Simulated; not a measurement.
GeS₂: S interstitial

The calculation used an electronic-structure code, DFT PBE+D3(BJ), scalar-relativistic, plane waves, PAW. (420 eV cutoff, 2×2×2 k-mesh, shifted by half a step, Gaussian smearing of 0.01 eV, collinear spin in charge -1 alone)

Host crystal, relaxed:

```
CELL_PARAMETERS angstrom
3.48580 0.00000 0.00000
0.00000 3.48580 0.00000
0.00000 0.00000 10.84329
ATOMIC_POSITIONS crystal
Ge 0.00000 0.00000 0.50000
Ge 0.50000 0.50000 0.00000
S 0.00000 0.50000 0.86866
S 0.00000 0.50000 0.36866
S 0.50000 0.00000 0.63134
S 0.50000 0.00000 0.13134
```

Supercell of 48 atoms, rows in host cell vectors: 2 -2 0; 2 2 0; 0 0 1. Atoms relax at the host's cell, keeping the symmetry that the supercell leaves at the site. The cell is small, so energies carry finite-size errors of tenths of an eV. The host's Kohn–Sham gap is 1.05 eV. Atoms are taken from and returned to the elements' standard states. Charged cells are corrected for image charges with the computed static dielectric tensor (mean 9.5) and aligned with the host's potential at far atoms (alignment terms reach 0.47 eV; the program doubts the alignment in some charges, where it is up to 0.47 eV). No band-filling term is added, and the Fermi level counts from the host's valence band top.

Defect: S interstitial at (0.000, 0.000, 0.000) of the host cell.

(1) What is the formation energy of the neutral defect?

(2) Does the neutral defect carry a moment, and how do its surroundings relax?

(3) Charges 0, -1, -2 were computed. Which is stable where in the gap?

Answers

(1) 5.17 eV.

(2) The neutral run had no spin polarisation, so a moment wasn't tested. The nearest neighbours before are 4 S at 2.25 Å, 4 Ge at 2.46 Å; after relaxation the atoms near the site are 4 Ge at 2.46 Å, 4 S at 2.74 Å; the largest move is 0.52 Å.

(3) Among the charges computed the stable one is 0 at the valence band top, changing to -1 at 0.94 eV. In charge -2 the extra carrier would gain by moving to a band edge of the host, so it isn't bound in the gap. Without the alignment that the program doubts, the level (0/-1) would lie at 1.15 eV, outside the gap, so these runs don't decide whether the defect changes charge there. Other sites of the defect weren't tried. Levels between neighbouring charges: (0/-1) 0.94 eV, (-1/-2) 1.44 eV.

Wall time of the runs, where recorded: PBE+D3(BJ) single point (48 atoms), 16 s on 4 threads of Arm Neoverse N1; PBE+D3(BJ) relaxation (3 runs, 49 atoms), 52 to 89 s each on 4 threads (processor not recorded). Launch command: `dft run input.yaml --threads 4 --pin off --max-ram 6144MiB --backend cpu --events-out ev --progress --plain --runs-dir out`. This isn't a like-for-like benchmark. Some machines were shared, so the times are rough. The program was a development build.
